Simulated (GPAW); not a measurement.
Here is a GPAW 26.7.0 calculation.

Contents of run.py:

```python
from ase import Atoms
from ase.dft.bandgap import bandgap
from ase.io import write
from ase.units import GPa
from gpaw import GPAW, PW

atoms = Atoms(['Ru', 'Ru', 'Ru', 'Ru', 'Si', 'Si', 'Si', 'Si'],
              cell=[[4.70859538, 0.0, 0.0],
                    [0.0, 4.70859538, 0.0],
                    [0.0, 0.0, 4.70859538]],
              scaled_positions=[[0.12940551, 0.12940551, 0.12940551],
                                [0.37059449, 0.87059449, 0.62940551],
                                [0.62940551, 0.37059449, 0.87059449],
                                [0.87059449, 0.62940551, 0.37059449],
                                [0.83757773, 0.83757773, 0.83757773],
                                [0.66242227, 0.16242227, 0.33757773],
                                [0.33757773, 0.66242227, 0.16242227],
                                [0.16242227, 0.33757773, 0.66242227]],
              pbc=True)

calc = GPAW(mode=PW(600),
            xc='LDA',
            kpts={'size': (5, 5, 5), 'gamma': True},
            occupations={'name': 'fermi-dirac', 'width': 0.05},
            nbands=68,
            convergence={'density': 1e-05, 'energy': 1e-05},
            maxiter=150,
            txt='gpaw.txt')
atoms.calc = calc
energy = atoms.get_potential_energy()
forces = atoms.get_forces()
stress = atoms.get_stress()
calc.write('gs.gpw')
write('result.traj', atoms)
print(f'Energy: {energy:.6f} eV')
print('Forces (eV/A):')
print(forces.round(4))
print('Stress (GPa):', (stress / GPa).round(3))
print('Fermi level:', round(calc.get_fermi_level(), 4), 'eV')
print(f'Gap: {bandgap(calc)[0]:.4f} eV, direct: {bandgap(calc, direct=True)[0]:.4f} eV')

path = atoms.cell.bandpath('GXMGRX,MR', npoints=80, eps=1e-4)
bs_calc = calc.fixed_density(kpts=path, symmetry='off', nbands=95,
                             convergence={'bands': 'CBM+6.0', 'eigenstates': 1e-6}, txt='bands.txt')
bs = bs_calc.band_structure()
bs.write('bs.json')
print(f'Gap on the path: {bandgap(bs_calc)[0]:.4f} eV')
```

Potentials or basis: the program's PAW data sets (release 1.2.1) made for this functional, pw.

The run is started by

```bash
$ OMP_NUM_THREADS=1 python run.py
```

Task: Predict the pressure.

Result: -6.1 GPa.

Task: Predict the largest force.

Result: 0.059 eV/Å.

Task: Estimate the band gap on the k mesh.

Result: 0.24 eV, indirect (least direct gap 0.38 eV).

Levels at the corners of the path, in eV from the valence-band top:
```csv
point,band 36,band 37,band 38,band 39,band 40,band 41,band 42,band 43,band 44,band 45
Γ,-0.47,-0.47,-0.47,-0.28,-0.28,1.01,1.01,1.01,3.16,3.16
X,-2.06,-0.88,-0.88,-0.14,-0.14,0.29,0.29,2.27,2.27,2.79
M,-2.11,-1.67,-1.67,-0.83,-0.83,1.04,1.04,1.49,1.49,3.30
Γ,-0.47,-0.47,-0.47,-0.28,-0.28,1.01,1.01,1.01,3.16,3.16
R,-1.47,-1.05,-1.05,-1.05,-1.05,0.68,0.68,0.68,0.68,4.22
X,-2.06,-0.88,-0.88,-0.14,-0.14,0.29,0.29,2.27,2.27,2.79
M,-2.11,-1.67,-1.67,-0.83,-0.83,1.04,1.04,1.49,1.49,3.30
R,-1.47,-1.05,-1.05,-1.05,-1.05,0.68,0.68,0.68,0.68,4.22
```

LDA gaps usually lie below the measured ones, often by a third to a half.

Time and hardware: the LDA band structure behind this (8 atoms in its input) needed 5.6 min (wall time) on one thread of Arm Neoverse V2. The host was shared, so the time is rough.
